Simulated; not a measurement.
The cell is CaC2 (C2/c) from a database of computed structures; cell and atoms were relaxed with r2SCAN. The symmetry is C2/c (No. 15, monoclinic); conventional cell a = 6.593 Å, b = 4.168 Å, c = 7.330 Å, β = 106.7°, 16.08 Å³ an atom. Ca has 8 C at 2.56–2.82 Å; C has 1 C at 1.25 Å and 4 Ca at 2.56–2.82 Å.

The questions ask for values computed with an electronic-structure code on this geometry. (Simulation; spin polarisation is off.)

Given (8×8×4 mesh): LDA gives an indirect gap of 1.81 eV, from k = (0.219, -0.229, 0) to Y₂; the least direct gap is 2.50 eV at Y₂.

(1) Estimate the gap with r2SCAN on 8×8×4.

(2) What does HSE06 give for the gap (4×4×2 mesh)?

(3) How does the gap change from LDA to r2SCAN0 (4×4×2)?

(4) Roughly how does the cost of the r2SCAN0 run (4×4×2) compare with r2SCAN's (8×8×4)?

(5) What are ε∞ and the Born charges with r2SCAN?

(6) What fraction of exact exchange does the dielectric-dependent hybrid take (1/ε∞ of PBE, averaged over directions)?

(7) What do these levels agree on?

Answers

(1) With r2SCAN the valence top lies at k = (0.219, -0.229, 0) and the conduction bottom at Y₂, 2.31 eV higher; the smallest vertical gap, at Y₂, is 3.00 eV. The gap differs by +0.50 eV from LDA's.

(2) HSE06 gives an indirect gap of 3.28 eV, from k = (0.219, -0.229, 0) to Y₂; the least direct gap is 4.03 eV at Y₂. The gap differs by +1.47 eV from LDA's.

(3) With r2SCAN0 the valence top lies at k = (0.219, -0.229, 0) and the conduction bottom at Y₂, 4.24 eV higher; the smallest vertical gap, at Y₂, is 5.01 eV. The gap differs by +2.43 eV from LDA's.

(4) About 5 times as much (3 core-minutes against 30 core-seconds, on 4 threads of Arm Neoverse V1, on a shared host).

(5) ε∞: a tensor with principal values 3.40, 3.79, 3.84. Born charges, averaged over directions: Ca +2.26, C -1.13 e.

(6) 0.257.

(7) r2SCAN covers 26 % of the step from PBE to HSE06, while HSE06 needs about 4 times r2SCAN's rough cost (on a coarser mesh). Among these functionals the gap stays indirect.

Where an edge lies off the special points, it is a point of the mesh or the k point where a search put PBE's edge or least direct gap, reused for the other functionals, whose own edges may lie a little apart.

Coordinates of k points refer to the reciprocal vectors of the primitive cell of the runs.
